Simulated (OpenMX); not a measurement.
# MgO (P6_3mc) in OpenMX: reference runs

How does MgO come out in PBE? The cell is run as given.

All numbers are computed with OpenMX 3.8.5; they aren't measurements. Logs are shortened: lines on timing, memory, paths and dates and some standing lists are left out, and cuts for length are marked.

## Step 1: The crystal as given

It takes space group P6_3mc (No. 186, hexagonal). The conventional cell has a = 3.308 Å, b = 3.308 Å, c = 4.983 Å, α = 90.00°, β = 90.00°, γ = 120.00°. Around Mg (site symmetry 3m) lie 4 O at 1.97 to 1.99 Å. O (site symmetry 3m) has 4 Mg at 1.97 to 1.99 Å as nearest neighbours.

Measurements of this composition are mostly on another form, of space group No. 225.

## Step 2: Single point, PBE

MgO.dat

```
System.CurrrentDirectory             ./
System.Name                          MgO
DATA.PATH                            ./DFT_DATA13
level.of.stdout                      1
level.of.fileout                     0
Species.Number                       2
<Definition.of.Atomic.Species
  Mg  Mg7.0-s3p2d1           Mg_PBE13
  O   O6.0-s2p2d1            O_PBE13
Definition.of.Atomic.Species>

Atoms.Number                         4
Atoms.SpeciesAndCoordinates.Unit     FRAC
<Atoms.SpeciesAndCoordinates
    1  Mg    0.6666666667    0.3333333333    0.5021597400   4.000  4.000
    2  Mg    0.3333333333    0.6666666667    0.0021597400   4.000  4.000
    3  O     0.6666666667    0.3333333333    0.9024402600   3.000  3.000
    4  O     0.3333333333    0.6666666667    0.4024402600   3.000  3.000
Atoms.SpeciesAndCoordinates>

Atoms.UnitVectors.Unit               Ang
<Atoms.UnitVectors
     3.3077869865    0.0000000000    0.0000000000
    -1.6538934933    2.8646275606    0.0000000000
     0.0000000000    0.0000000000    4.9828816700
Atoms.UnitVectors>

scf.XcType                           GGA-PBE
scf.SpinPolarization                 off
scf.ElectronicTemperature            580.226
scf.energycutoff                     500.0
scf.maxIter                          100
scf.EigenvalueSolver                 band
scf.Kgrid                            9 9 7
scf.Mixing.Type                      rmm-diisk
scf.Init.Mixing.Weight               0.05
scf.Min.Mixing.Weight                0.001
scf.Max.Mixing.Weight                0.3
scf.Mixing.History                   25
scf.Mixing.StartPulay                8
scf.criterion                        1.0e-8
scf.stress.tensor                    on
MD.Type                              nomd
```

Potentials or basis: OpenMX 2013 PBE set, Mg7.0-s3p2d1, O6.0-s2p2d1, grid cutoff 500 Ry.

Started as:

```console
$ openmx MgO.dat -nt 1 > MgO.std
```

MgO.out:

```text
Required cutoff energy (Ryd) for 3D-grids = 500.0000
      Used cutoff energy (Ryd) for 3D-grids = 538.8721, 538.8721, 545.4275
  Num. of grids of a-, b-, and c-axes = 40, 40, 70

  Num.Grid1.    40
  Num.Grid2.    40
  Num.Grid3.    70

  Cell_Volume =    318.627151862143 (Bohr^3)
  GridVol     =      0.002844885284 (Bohr^3)
  Cell vectors (bohr) of the grid cell (gtv)
    gtv_a =  0.156270275827,  0.000000000000,  0.000000000000
    gtv_b = -0.078135137916,  0.135334028722,  0.000000000000
    gtv_c =  0.000000000000,  0.000000000000,  0.134518299854
    |gtv_a| =  0.156270275827
    |gtv_b| =  0.156270275827
    |gtv_c| =  0.134518299854

***********************************************************

***********************************************************
                  SCF history at MD= 1
***********************************************************

   SCF=   1  NormRD=  1.000000000000  Uele= -29.806934756391
   SCF=   2  NormRD=  4.055601408151  Uele= -29.593641641197
   SCF=   3  NormRD=  4.027347538010  Uele= -29.584461018540
   SCF=   4  NormRD=  2.048049674318  Uele= -28.943630086585
   SCF=   5  NormRD=  0.996663939825  Uele= -28.511781213590
   SCF=   6  NormRD=  0.724190151589  Uele= -28.350154605781
   SCF=   7  NormRD=  0.537169364411  Uele= -28.289337209113
   SCF=   8  NormRD=  0.388761461276  Uele= -28.257287623595
   SCF=   9  NormRD=  0.032911086309  Uele= -28.189281449791
   SCF=  10  NormRD=  0.006581841650  Uele= -28.182751963280
   SCF=  11  NormRD=  0.001292346919  Uele= -28.180530390045
   SCF=  12  NormRD=  0.000052585743  Uele= -28.180865282941
   SCF=  13  NormRD=  0.000020009614  Uele= -28.180880960795
   SCF=  14  NormRD=  0.000005657501  Uele= -28.180873808954
   SCF=  15  NormRD=  0.000000861083  Uele= -28.180871866848
   SCF=  16  NormRD=  0.000000079992  Uele= -28.180871559066
   SCF=  17  NormRD=  0.000000010021  Uele= -28.180871530874
   SCF=  18  NormRD=  0.000000000855  Uele= -28.180871526665

***********************************************************
        Total energy (Hartree) at MD = 1
***********************************************************

  Uele.        -28.180871526665

  Ukin.        101.127820705891
  UH0.       -1346.572221623281
  UH1.           0.095693357134
  Una.         -74.682293211189
  Unl.         -29.749562251207
  Uxc0.        -12.897629300825
  Uxc1.        -12.897629300825
  Ucore.      1263.847153001886
  Uhub.          0.000000000000
  Ucs.           0.000000000000
  Uzs.           0.000000000000
  Uzo.           0.000000000000
  Uef.           0.000000000000
  UvdW           0.000000000000
  Utot.       -111.728668622416

  Note:
[... 19 lines left out ...]
  (see also PRB 72, 045121(2005) for the energy contributions)

  Chemical potential (Hartree)      -0.234375000000

***********************************************************
           Eigenvalues (Hartree) of SCF KS-eq.
***********************************************************

   Chemical Potential (Hatree) =  -0.23437500000000
   Number of States            =  28.00000000000000
   Eigenvalues
              Up-spin           Down-spin

   kloop=0
   k1=  -0.44444 k2=  -0.44445 k3=  -0.42857

    1   -1.71379323515448  -1.71379323515448
    2   -1.71367673895638  -1.71367673895638
    3   -1.71254066833276  -1.71254066833276
    4   -1.71245967729269  -1.71245967729269
    5   -1.71220479108928  -1.71220479108928
    6   -1.71209298843656  -1.71209298843656
[... 37 lines left out ...]
   19    0.21464313270802   0.21464313270802
   20    0.21777181013384   0.21777181013384
   [... 34 higher levels ...]

   [... 281 further k-points ...]

   kloop=283
   k1=   0.00000 k2=  -0.00000 k3=   0.00000

    1   -1.71436224789625  -1.71436224789625
    2   -1.71251367721744  -1.71251367721744
    3   -1.71205393966636  -1.71205393966636
    4   -1.71198059173481  -1.71198059173481
    5   -1.71177068289592  -1.71177068289592
    6   -1.71169712487890  -1.71169712487890
[... 12 lines left out ...]
   19    0.23893970915274   0.23893970915274
   20    0.34691202925624   0.34691202925624
   [... 34 higher levels ...]

***********************************************************
                   Mulliken populations
***********************************************************

  Total spin moment (muB)   0.000000000

                    Up spin      Down spin     Sum           Diff
      1   Mg      3.724948537  3.724948537   7.449897075   0.000000000
      2   Mg      3.724948537  3.724948537   7.449897075   0.000000000
      3    O      3.275051463  3.275051463   6.550102925   0.000000000
      4    O      3.275051463  3.275051463   6.550102925   0.000000000

 Sum of MulP: up   =    14.00000 down          =    14.00000
              total=    28.00000 ideal(neutral)=    28.00000

  Decomposed Mulliken populations

    1   Mg          Up spin      Down spin     Sum           Diff
            multiple
  s           0    0.138956100  0.138956100   0.277912199   0.000000000
   sum over m      0.138956100  0.138956100   0.277912199   0.000000000
  s           1    0.019162079  0.019162079   0.038324157   0.000000000
   sum over m      0.019162079  0.019162079   0.038324157   0.000000000
  s           2   -0.001581704 -0.001581704  -0.003163408   0.000000000
   sum over m     -0.001581704 -0.001581704  -0.003163408   0.000000000
   sum over m+mul  0.156536475  0.156536475   0.313072949   0.000000000
  px          0    1.000467767  1.000467767   2.000935534   0.000000000
  py          0    1.000451861  1.000451861   2.000903722   0.000000000
  pz          0    1.000624687  1.000624687   2.001249374   0.000000000
   sum over m      3.001544315  3.001544315   6.003088630   0.000000000
  px          1    0.113529253  0.113529253   0.227058506   0.000000000
  py          1    0.113439924  0.113439924   0.226879848   0.000000000
  pz          1    0.092105703  0.092105703   0.184211407   0.000000000
[... 70 lines left out ...]
   sum over m      2.424318175  2.424318175   4.848636350   0.000000000
  px          1   -0.004455485 -0.004455485  -0.008910970   0.000000000
  py          1   -0.004448965 -0.004448965  -0.008897930   0.000000000
  pz          1   -0.000756650 -0.000756650  -0.001513299   0.000000000
   sum over m     -0.009661099 -0.009661099  -0.019322199   0.000000000
   sum over m+mul  2.414657076  2.414657076   4.829314151   0.000000000
  d3z^2-r^2   0    0.000137872  0.000137872   0.000275744   0.000000000
  dx^2-y^2    0   -0.000050125 -0.000050125  -0.000100250   0.000000000
  dxy         0   -0.000050120 -0.000050120  -0.000100240   0.000000000
  dxz         0   -0.000086550 -0.000086550  -0.000173099   0.000000000
  dyz         0   -0.000086661 -0.000086661  -0.000173322   0.000000000
   sum over m     -0.000135583 -0.000135583  -0.000271167   0.000000000
   sum over m+mul -0.000135583 -0.000135583  -0.000271167   0.000000000

***********************************************************
       xyz-coordinates (Ang) and forces (Hartree/Bohr)
***********************************************************

<coordinates.forces
  4
    1    Mg     1.65389   0.95488   2.50220   0.000078291209 -0.000230256106 -0.000440848578
    2    Mg    -0.00000   1.90975   0.01076  -0.000078291717  0.000230256531 -0.000440848576
    3     O     1.65389   0.95488   4.49675   0.000046561490 -0.000272210581  0.000320355570
    4     O    -0.00000   1.90975   2.00531  -0.000046560984  0.000272210157  0.000320355568
coordinates.forces>

***********************************************************
       Fractional coordinates of the final structure
***********************************************************

     1     Mg     0.66666666670000   0.33333333330000   0.50215974000000
     2     Mg     0.33333333330000   0.66666666670000   0.00215974000000
     3      O     0.66666666670000   0.33333333330000   0.90244026000000
     4      O     0.33333333330000   0.66666666670000   0.40244026000000
```

Run time: 2.9 min. Hardware: 1 thread of Arm Neoverse V1, shared host; peak memory 1.1 GiB.

What came out:

```yaml
Free_energy: -3040.2920 eV
Pressure: 5.1 GPa
Largest_force: 0.026 eV/Å
Band_gap_on_the_k_mesh: 3.62 eV, direct
Mulliken_charges: Mg +0.55; O -0.55 e
```

Forces on the atoms (eV/Å):
```
Mg   0.004 -0.012 -0.023
Mg  -0.004  0.012 -0.023
O    0.002 -0.014  0.016
O   -0.002  0.014  0.016
```

Levels at points of the mesh, in eV from the valence-band top:
```
           k point  band 10  band 11  band 12  band 13  band 14  band 15  band 16  band 17  band 18  band 19
(0.00, 0.00, 0.00)    -0.87    -0.86    -0.52    -0.52     0.00     3.62     9.00    10.40    14.37    14.38
```

Caveat: Mulliken charges move with the basis; an odd mesh through Γ misses points on the zone boundary, where band edges often lie; the basis of atomic orbitals isn't converged, which shifts pressures, moduli and gaps.
